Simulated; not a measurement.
## How far is PAW off for Al?

```
CELL_PARAMETERS angstrom
0.00000 2.01946 2.01946
2.01946 0.00000 2.01946
2.01946 2.01946 0.00000
ATOMIC_POSITIONS crystal
Al 0.00000 0.00000 0.00000
```

Conventional cell: a = 4.039 Å, b = 4.039 Å, c = 4.039 Å, α = 90.00°, β = 90.00°, γ = 90.00°. Around Al (atom 1) lie 12 Al at 2.86 Å.

The cell is the one relaxed in the Materials Project (mp-134), not relaxed further here; entries there can be hypothetical.

All numbers are computed: DFT, r2SCAN, PAW with the program's default frozen-core files, scalar-relativistic; DFT, r2SCAN, all-electron PAW with datasets made for the crystal, scalar-relativistic; DFT, r2SCAN, all-electron LAPW, scalar-relativistic.

For PAW: a Γ-centred 15×15×15 k mesh, Fermi–Dirac smearing of 0.03 eV, cutoff 500 eV, no spin polarisation; the PAW files were made with PBE, and the program remakes their frozen cores for this functional. The crystal-made all-electron datasets (AE datasets) take a cutoff of 140 eV at this cell. LAPW targets a basis error of 0.25 meV/atom. The runs share mesh, smearing and spin set-up. Plane-wave (PAW) pressures include the program's estimate of the Pulay term.

Stress and pressure are positive in compression.

Levels count from the Fermi level.

```json
{"quantity": "pressure (GPa)", "PAW": "-2.94", "AE datasets": "-2.82", "LAPW": "-2.82"}
{"quantity": "highest filled level at U (eV)", "PAW": "-0.421", "AE datasets": "-0.419", "LAPW": "-0.420"}
{"quantity": "lowest empty level at U (eV)", "PAW": "6.888", "AE datasets": "6.892", "LAPW": "6.892"}
{"quantity": "highest filled level at X (eV)", "PAW": "-1.805", "AE datasets": "-1.804", "LAPW": "-1.804"}
{"quantity": "lowest empty level at X (eV)", "PAW": "5.308", "AE datasets": "5.343", "LAPW": "5.343"}
{"quantity": "highest filled level at W (eV)", "PAW": "-0.125", "AE datasets": "-0.123", "LAPW": "-0.123"}
{"quantity": "lowest empty level at W (eV)", "PAW": "1.370", "AE datasets": "1.370", "LAPW": "1.370"}
```

PAW's pressure differs from the LAPW value by -0.12 GPa.

Timing: 3 timed runs behind this took 12 to 18 s of wall time each, on one thread (processor not recorded). Launch command: `dft run input.yaml --threads 1 --pin off --max-ram 2048MiB --backend cpu --events-out ev --progress --plain --runs-dir out`. The program was a development build.
